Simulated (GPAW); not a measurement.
Set up this calculation in GPAW 26.7.0, as an ASE script.

```yaml
Task: relaxation of cell and atoms
Functional: PBEsol
Potentials_or_basis: PAW data sets generated in the run's folder for this functional
Cutoff: 800 eV
Basis: pw
k_mesh: 5 × 5 × 5
Occupations: fermi-dirac, width 0.05 eV
Spin: collinear spin, ferromagnetic start
Starting_moments: "[0.0, 3.0, 0.0, 0.0, 0.0] μB"
Maxiter: 150
Optimizer: BFGS
Fmax: 0.02 eV/Å
Max_steps: 60
Convergence: density=1e-05 forces=0.0001
```

Crystal: SrFeO3.

```
CELL_PARAMETERS angstrom
3.82881 0.00000 0.00000
0.00000 3.82881 0.00000
0.00000 0.00000 3.82881
ATOMIC_POSITIONS crystal
Sr 0.00000 0.00000 0.00000
Fe 0.50000 0.50000 0.50000
O 0.50000 0.50000 0.00000
O 0.50000 0.00000 0.50000
O 0.00000 0.50000 0.50000
```

The cell is a database's computed one.

These files were run (other wordings do the same):

run.py

```python
from ase import Atoms
from ase.filters import FrechetCellFilter
from ase.io import write
from ase.optimize import BFGS
from gpaw import GPAW, PW, setup_paths

setup_paths.insert(0, '.')

atoms = Atoms(['Sr', 'Fe', 'O', 'O', 'O'],
              cell=[[3.8288137933, 0.0, 0.0],
                    [0.0, 3.8288137933, 0.0],
                    [0.0, 0.0, 3.8288137933]],
              scaled_positions=[[0.0, 0.0, 0.0],
                                [0.5, 0.5, 0.5],
                                [0.5, 0.5, 0.0],
                                [0.5, 0.0, 0.5],
                                [0.0, 0.5, 0.5]],
              pbc=True)
atoms.set_initial_magnetic_moments([0.0, 3.0, 0.0, 0.0, 0.0])

calc = GPAW(mode=PW(800),
            xc='PBEsol',
            kpts={'size': (5, 5, 5), 'gamma': True},
            occupations={'name': 'fermi-dirac', 'width': 0.05},
            nbands=33,
            convergence={'density': 1e-05, 'forces': 0.0001},
            maxiter=150,
            txt='gpaw.txt')
atoms.calc = calc
opt = BFGS(FrechetCellFilter(atoms), trajectory='relax.traj', logfile='-')
done = opt.run(fmax=0.02, steps=60)
calc.write('gs.gpw')
write('result.traj', atoms)
print('Converged:', done)
print('Cell:', atoms.cell.cellpar().round(4))
print('Volume:', round(atoms.get_volume(), 4))
print(atoms.get_scaled_positions().round(5))
```

Potentials or basis: PAW data sets generated in the run's folder for this functional, pw.

Launch:

```sh
$ gpaw-setup -f PBEsol Fe O Sr
$ OMP_NUM_THREADS=1 python run.py
```

Results of the run:

```json
{"Relaxed volume": "10.90 Å³/atom", "Relaxed cell": "a = 3.791 Å, b = 3.791 Å, c = 3.791 Å, α = 90.00°, β = 90.00°, γ = 90.00°", "Space group after relaxing (to 0.05 Å)": "Pm-3m (No. 221)", "Energy gained by relaxing": "4.2 meV/atom", "Ionic steps": "3", "Pressure after relaxing": "0.3 GPa", "Band gap on the k mesh": "none (metal or under the smearing width)", "Net moment": "3.09 μB per cell", "Site moments": "Sr +0.01; Fe +2.57; O +0.09 μB"}
```

Caveat: each step starts from the last one's moments, so a moment once lost doesn't come back; the real-space grid changes only in steps as the cell moves; a cell with one magnetic atom can't hold antiferromagnetic order, which such compounds often take; semilocal functionals often make such compounds metallic where correlation or magnetic order opens a gap, which also shifts bond lengths.

Wall time 95 s on 1 thread of Arm Neoverse V2, with other jobs on the host, peak memory 0.25 GiB.
